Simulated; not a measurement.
**W₃N₄: zone-centre modes**

The calculation used DFT PBEsol, scalar-relativistic, plane waves, PAW. Plane waves to 420 eV; Γ-centred k mesh 8×8×8; Fermi-Dirac smearing of 0.15 eV. No spin polarisation. Phonons by linear response, acoustic sum rule imposed.

Relaxed structure:
```
W N
1.0
     4.18088    0.00000    0.00000
     0.00000    4.18088    0.00000
     0.00000    0.00000    4.18088
W N
3 4
Direct
  0.50000 0.50000 0.00000
  0.00000 0.50000 0.50000
  0.50000 0.00000 0.50000
  0.50000 0.50000 0.50000
  0.50000 0.00000 0.00000
  0.00000 0.50000 0.00000
  0.00000 0.00000 0.50000
```

In a metal, frequencies and elastic constants depend on the k mesh and the smearing, soft modes and shear constants most. Spin–orbit coupling is left out, which can shift energies with elements as heavy as these.

Optical modes at Γ; i marks an imaginary frequency:
```csv
frequency (cm⁻¹),degeneracy
312i,3
96i,3
328,3
417,3
441,3
467,3
```

6 of the 18 optical modes are unstable, so the structure is a saddle point of the energy and would distort without enlarging its cell.

Time and hardware: a run of the PBEsol phonon calculation behind this took 2.1 min of wall time on 2 threads of Arm Neoverse V1, with a peak memory of 1.3 GiB. The host was shared with other jobs. The program was a development build.
